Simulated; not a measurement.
# CaF₂: a vibration from a frozen displacement

Computed with an electronic-structure code, DFT r2SCAN, scalar-relativistic, plane waves, PAW. Settings: plane waves to 500 eV, k-mesh 8×8×8 (Γ-centred), Gaussian smearing 0.05 eV. No spin polarisation. Energies are free energies at this smearing, counted from the undisturbed cell; pressure is positive in compression.

The starting cell (as given, not relaxed at this level; it stands at -1.1 GPa):

```
Ca F
1.0
     0.00000    2.73125    2.73125
     2.73125    0.00000    2.73125
     2.73125    2.73125    0.00000
Ca F
1 2
Direct
  0.00000 0.00000 0.00000
  0.25000 0.25000 0.25000
  0.75000 0.75000 0.75000
```

Every F atom is moved by x along the Cartesian unit vector (0.000, 0.000, 1.000); the cell and all other atoms stay fixed. The cell's volume is 40.75 Å³; the moved atoms weigh 37.997 u together and the others 40.078 u. Some rows repeat others by symmetry and weren't run.

```
  x (Å)  ΔE (meV/cell) total force on the moved atoms along the move (eV/Å) pressure (GPa)
-0.3000         211.33                                                1.4306          2.6215
-0.2625         161.18                                                1.2440          1.7554
-0.2250         117.99                                                1.0596          0.9996
-0.1875          81.67                                                0.8778          0.3565
-0.1500          52.12                                                0.6984         -0.1717
-0.1125          29.25                                                0.5216         -0.5843
-0.0750          12.98                                                0.3464         -0.8794
-0.0375           3.24                                                0.1730         -1.0567
 0.0000           0.00                                                0.0000         -1.1162
 0.0375           3.24                                               -0.1730         -1.0567
 0.0750          12.98                                               -0.3464         -0.8794
 0.1125          29.25                                               -0.5216         -0.5843
 0.1500          52.12                                               -0.6984         -0.1717
 0.1875          81.67                                               -0.8778          0.3565
 0.2250         117.99                                               -1.0596          0.9996
 0.2625         161.18                                               -1.2440          1.7554
 0.3000         211.33                                               -1.4306          2.6215
```

Q: What frequency belongs to this motion?

A: The force constant is k = −dF/dx = 4.613 eV/Å², from the parabola through x = -0.0375, 0 and 0.0375. In every cell the moved atoms swing against the rest, so the mass is μ = m₁m₂/(m₁ + m₂) = 19.505 u, and ν̃ = 521.5 cm⁻¹ × √(|k|/μ) = 254 cm⁻¹, at this cell's pressure of -1.1 GPa. To first order in x, and within 1 %, the force on every atom lies along the move and, within each of the two groups, in proportion to the atom's mass, so this is itself a mode at the zone centre of this cell, taken without macroscopic field (the transverse frequency in a polar insulator).

Q: How far does the harmonic law reach?

A: At x = -0.300 Å, kx²/2 = 207.60 meV against the computed 211.33 meV (+1.8 %): the well is still close to harmonic there.

Q: The pressure changes with x². What does that say about the frequency under compression?

A: With E = k(V)x²/2, k ∝ V^(−2γ) and x scaling with the cell as V^(1/3), P − P0 = −∂E/∂V = (2γ − 2/3) ΔE/V. At x = 0.0750 Å, V(P − P0) = 40.75 × 0.23680 / 160.2 eV = 60.23 meV and ΔE = 12.98 meV, so γ = 1/3 + V(P − P0)/(2ΔE) = 2.65. This is the Grüneisen parameter of the motion under uniform scaling of the cell: shrinking the cell evenly by 1 % in volume raises the frequency by about 2.65 %.

Run times: 8 of the runs behind this (r2SCAN single point; inputs of 3 atoms) took 2.6 to 8.9 s of wall time each (median 6.9 s), on one thread of Arm Neoverse V2. Launch command: `dft run input.yaml --threads 1 --pin off --max-ram 2560MiB --backend cpu --events-out ev --progress --plain --runs-dir out`. The hosts were shared with other jobs. The program was a development build.
